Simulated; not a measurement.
Two inputs for LiBH4

This input was run with an electronic-structure code:

```yaml
crystal:
  lattice:
    - [6.4494, 0.0, 0.0]
    - [0.0, 2.6535, 2.64595]
    - [0.0, -2.6535, 2.64595]
  atoms:
    - { symbol: Li, position: [0.0, 0.0, 0.0] }
    - { symbol: Li, position: [0.5, 0.0, 0.0] }
    - { symbol: B, position: [0.25, 0.48496, 0.016] }
    - { symbol: B, position: [0.75, 0.016, 0.48496] }
    - { symbol: H, position: [0.25, 0.7549, 0.19602] }
    - { symbol: H, position: [0.75, 0.19602, 0.7549] }
    - { symbol: H, position: [0.09624, 0.47225, 0.82263] }
    - { symbol: H, position: [0.90376, 0.82263, 0.47225] }
    - { symbol: H, position: [0.40376, 0.47225, 0.82263] }
    - { symbol: H, position: [0.59624, 0.82263, 0.47225] }
    - { symbol: H, position: [0.25, 0.25086, 0.2399] }
    - { symbol: H, position: [0.75, 0.2399, 0.25086] }
kpoints:
  mp_grid: { grid: [5, 7, 7] }
scf:
  occupations: { method: fermi_dirac, width: 0.02 }
  mixing: { algorithm: broyden, beta: 0.5, ndim: 4 }
hamiltonian:
  xc: pbe
  pseudopotentials: { kind: paw }
output:
  forces: true
  stress: true
  populations: true
  efg:
    quadrupole_moments_barn: { Li: -0.0401, B: 0.04059, H: 0.00285783 }
    contact_densities: true
```

It converged. Of its output the block on the nuclei alone is shown, without the SCF iterations, energies, forces and stress (one atom of each set):

```
--- PAW observables at the nuclei: V_zz in 10²¹ V/m², potentials from the cell's mean, atoms counted from 1 ---
  atom   1  Li V_zz =    -0.034075   η = 0.3321   by run symmetry: allowed   C_q = +0.0330 MHz
            electrostatic potential = -161.948354 V   contact ρ = 94.364753 e/Å³
  atom   3  B  V_zz =    +0.241953   η = 0.7517   by run symmetry: allowed   C_q = +0.2375 MHz
            electrostatic potential = -318.811284 V   contact ρ = 486.024168 e/Å³
  atom   5  H  V_zz =    +1.772747   η = 0.1222   by run symmetry: allowed   C_q = +0.1225 MHz
            electrostatic potential = -36.482722 V   contact ρ = 3.202326 e/Å³
  atom   7  H  V_zz =    +1.651538   η = 0.1448   by run symmetry: allowed   C_q = +0.1141 MHz
            electrostatic potential = -36.450149 V   contact ρ = 3.143096 e/Å³
  atom  11  H  V_zz =    +1.770056   η = 0.0775   by run symmetry: allowed   C_q = +0.1223 MHz
            electrostatic potential = -36.557429 V   contact ρ = 3.176619 e/Å³
```

Task: Can these gradients be trusted, and how do they compare with a run on standard settings?

Result: They agree with the standard run. Against the standard input the change is `scf.mixing.algorithm`: not typed → broyden; `scf.mixing.beta`: not typed → 0.5; `scf.mixing.ndim`: not typed → 4. A site carries the number of its first atom; V_zz in 10²¹ V/m².

| site | V_zz standard | η standard | V_zz here | η here |
| --- | --- | --- | --- | --- |
| Li | -0.034 | 0.33 | -0.034 | 0.33 |
| B | 0.24 | 0.75 | 0.24 | 0.75 |
| H5 | 1.77 | 0.12 | 1.77 | 0.12 |
| H7 | 1.65 | 0.14 | 1.65 | 0.14 |
| H11 | 1.77 | 0.08 | 1.77 | 0.08 |

All printed values agree. Mixing, solver and start steer the path to self-consistency, not the state that is reached here. SCF iterations: 6 and 5.

On the reference run: The lattice is static: at room temperature BH₄ may turn and average the couplings of its hydrogen.

Of two timed runs behind this (inputs of 12 atoms), the shorter needed 11 s of wall time and the longer 12 s, on one thread of Intel Xeon Platinum 8259CL (Skylake/Cascade Lake). Launch command: `dft run input.yaml --threads 1 --pin off --max-ram 2560MiB --backend cpu --events-out ev --progress --plain --runs-dir out`. The hosts were shared with other jobs. The program was a development build.
